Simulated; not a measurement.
Runs of the program on MnSe. It takes space group Fm-3m (No. 225, cubic). Conventional cell: a = 5.469 Å, b = 5.469 Å, c = 5.469 Å, α = 90.00°, β = 90.00°, γ = 90.00°. Se (site symmetry m-3m) is surrounded by 6 Mn at 2.73 Å. Around Mn (site symmetry m-3m) lie 6 Se at 2.73 Å. The cell is a database's computed one.

| task | level | cell | k mesh | cutoff (eV) | pressure (GPa) | moment (μB) | relaxed volume (Å³/atom) |
| --- | --- | --- | --- | --- | --- | --- | --- |
| phonons | PBEsol | as given | 6 × 6 × 6 | 251 | - | 4.64 | - |
| relaxation of cell and atoms | revPBE | relaxed | 8 × 8 × 8 | - | 0.0 | 4.74 | 20.32 |
| relaxation of cell and atoms | BLYP | relaxed | 8 × 8 × 8 | - | 0.0 | 4.70 | (b) |
| band structure | LDA | as given | 8 × 8 × 8 | 232 | -9.2 | (a) | - |

Alike in all rows: potentials or basis all-electron LAPW, scalar-relativistic; spin collinear, ferromagnetic start; smearing fermi-dirac 0.05 eV; basis error allowed 0.001 eV/atom.

Question: Fill in the values left out.

Answer: (a) 4.65; (b) 21.00.

Caveats: a cell with one magnetic atom can't hold antiferromagnetic order, which such compounds often take; the k mesh is thin for a metal, which can move the energy by tens of meV per atom (some runs); a metal's response needs a denser mesh (some runs).

Runs at the PBE level aren't shown here.

Wall-clock times: LDA band structure (2 atoms), 15 s; revPBE cell relaxation (2 atoms), 17 s; PBEsol phonon run, 31 s; BLYP cell relaxation (2 atoms), 34 s. They ran on 2 threads of Arm Neoverse V1 or Arm Neoverse V2. Each time covers all that its run computed. The hosts were shared, and the program was a development build.
